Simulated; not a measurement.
# Relaxing Hf3N4

Computed with DFT r2SCAN, scalar-relativistic, plane waves, PAW.

The start is a database structure of Hf3N4, space group I-43d (No. 220).

The final relaxation ran on this input, with the default PAW datasets:

```yaml
crystal:
  lattice:
    - [-3.3505, 3.3505, 3.3505]
    - [3.3505, -3.3505, 3.3505]
    - [3.3505, 3.3505, -3.3505]
  atoms:
    - { symbol: Hf, position: [0.25, 0.625, 0.375] }
    - { symbol: Hf, position: [0.375, 0.25, 0.625] }
    - { symbol: Hf, position: [0.75, 0.875, 0.125] }
    - { symbol: Hf, position: [0.125, 0.75, 0.875] }
    - { symbol: Hf, position: [0.625, 0.375, 0.25] }
    - { symbol: Hf, position: [0.875, 0.125, 0.75] }
    - { symbol: "N", position: [0.126, 0.126, 0.126] }
    - { symbol: "N", position: [0.874, 0.5, 0.0] }
    - { symbol: "N", position: [0.5, 0.0, 0.374] }
    - { symbol: "N", position: [0.0, 0.874, 0.5] }
    - { symbol: "N", position: [0.374, 0.5, 0.0] }
    - { symbol: "N", position: [0.626, 0.626, 0.626] }
    - { symbol: "N", position: [0.0, 0.374, 0.5] }
    - { symbol: "N", position: [0.5, 0.0, 0.874] }
basis:
  ecutwfc: 500
kpoints:
  mp_grid: { grid: [6, 6, 6] }
hamiltonian:
  xc: r2scan
scf:
  occupations: { method: gaussian, width: 0.02 }
output:
  forces: true
  stress: true
  eigenvalues: true
relax:
  adjacent_minimum: "off"
  f_tol: 0.01
  max_steps: 80
  cell: { stress_tol: 0.05 }
```

Launched as:

```bash
dft run input.yaml --threads 1 --pin off --max-ram 3072MiB --backend cpu --events-out ev --progress --plain --runs-dir out
```

It took 3.7 min on 1 thread of Intel(R) Xeon(R) Platinum 8488C (Sapphire Rapids), on a shared host, peak memory 0.91 GiB.

End of the output:

```
SCF converged after 6 iterations
Free energy (F): -97501.899607 eV
Harris-Foulkes:  -97501.899607 eV  (|F-HF|=1.46e-11)
Internal energy: -97501.899607 eV  (E = F + TS)
E sigma→0 (E₀):  -97501.899607 eV
Fermi energy:    21.701123 eV
--- Per-component energies (eV) ---
  E_band       = 855.600466
  E_kinetic    = 3594.862306
  E_local      = -29199.788227  (includes V_loc(G=0)·N_el)
  E_nonlocal   = -7126.120717
  E_hartree    = 13766.435733
  E_xc         = -2187.753376
  E_vxc        = -2447.629917  (∫ρ·V_xc dr)
  E_paw        = -42740.990159  (= ΣΔE_a)
  E_vpaw       = 8377.623916  (= ΣTr[D̂ρ^β])
  E_aug_tail   = 0.000144  (compensation charges beyond the density's cutoff)
  E_vtau       = 123.781446  (kinetic-family band-sum trace: ∫τ·v_τ [+ j·A + Jᵃ·Aᵃ] dr)
  E_ewald      = -33610.237925
  E_core_change = 1.692614  (= ΣΔE_core)
  E_smearing   =  0.000000  (= −TS)
  E_closure    =  0.000000  (closes the sum)
  Σ components = -97501.899607   (vs F -97501.899607, Δ=0.00e0)
--- Forces (eV/Å), atoms counted from 1 ---
  atom   1  Hf     0.00000000     0.00000000     0.00000000
  atom   2  Hf     0.00000000     0.00000000     0.00000000
  atom   3  Hf     0.00000000     0.00000000     0.00000000
  atom   4  Hf     0.00000000     0.00000000     0.00000000
  atom   5  Hf     0.00000000     0.00000000     0.00000000
  atom   6  Hf     0.00000000     0.00000000     0.00000000
  atom   7  N      0.00029688     0.00029688     0.00029688
  atom   8  N      0.00029688    -0.00029688    -0.00029688
  atom   9  N     -0.00029688    -0.00029688     0.00029688
  atom  10  N     -0.00029688     0.00029688    -0.00029688
  atom  11  N      0.00029688    -0.00029688    -0.00029688
  atom  12  N      0.00029688     0.00029688     0.00029688
  atom  13  N     -0.00029688     0.00029688    -0.00029688
  atom  14  N     -0.00029688    -0.00029688     0.00029688
  max |Σ_I F_I| component: 6.65e-17 eV/Å
--- Stress (GPa, compression-positive) ---
       -0.001220       0.000000       0.000000
        0.000000      -0.001220       0.000000
        0.000000       0.000000      -0.001220
  P = ⅓ Tr σ = -0.0012 GPa (-0.012 kbar)
--- Relaxed structure (5 steps of the walk, 5 accepted, 1 SCFs on fresh bases) ---
  F+E_penalty+E_count = -97501.89960651 eV   max|allowed force component| = 2.969e-4 eV/Å   (the final SCF, on the basis selected at the relaxed cell)
  cell:  # Å, volume = 150.9207 Å³
    - [-3.353999, 3.353999, 3.353999]
    - [3.353999, -3.353999, 3.353999]
    - [3.353999, 3.353999, -3.353999]
  atoms:
    - { symbol: Hf, position: [0.250000, 0.625000, 0.375000] }
    - { symbol: Hf, position: [0.375000, 0.250000, 0.625000] }
    - { symbol: Hf, position: [0.750000, 0.875000, 0.125000] }
    - { symbol: Hf, position: [0.125000, 0.750000, 0.875000] }
    - { symbol: Hf, position: [0.625000, 0.375000, 0.25] }
    - { symbol: Hf, position: [0.875000, 0.125000, 0.750000] }
    - { symbol: N, position: [0.129613, 0.129613, 0.129613] }
    - { symbol: N, position: [0.870387, 0.500000, 0.0] }
    - { symbol: N, position: [0.5, 0.0, 0.370387] }
    - { symbol: N, position: [0.0, 0.870387, 0.500000] }
    - { symbol: N, position: [0.370387, 0.5, 0.0] }
    - { symbol: N, position: [0.629613, 0.629613, 0.629613] }
    - { symbol: N, position: [0.0, 0.370387, 0.5] }
    - { symbol: N, position: [0.500000, 0.0, 0.870387] }
```

Absolute energies hang on the potentials; compare differences alone.

The result has space group I-43d (No. 220). Hf is coordinated by 4 N at 2.19 Å and 4 N at 2.46 Å; N is coordinated by 3 Hf at 2.19 Å and 3 Hf at 2.46 Å (next N at 2.63 Å).

Against the elements it lies at -1.788 eV/atom. Formation energies are uncorrected and refer to the elements' standard structures at the same level (N₂ as a molecule).

Spin–orbit coupling is left out.

Symmetry constrained the relaxation, so the result can be a saddle point.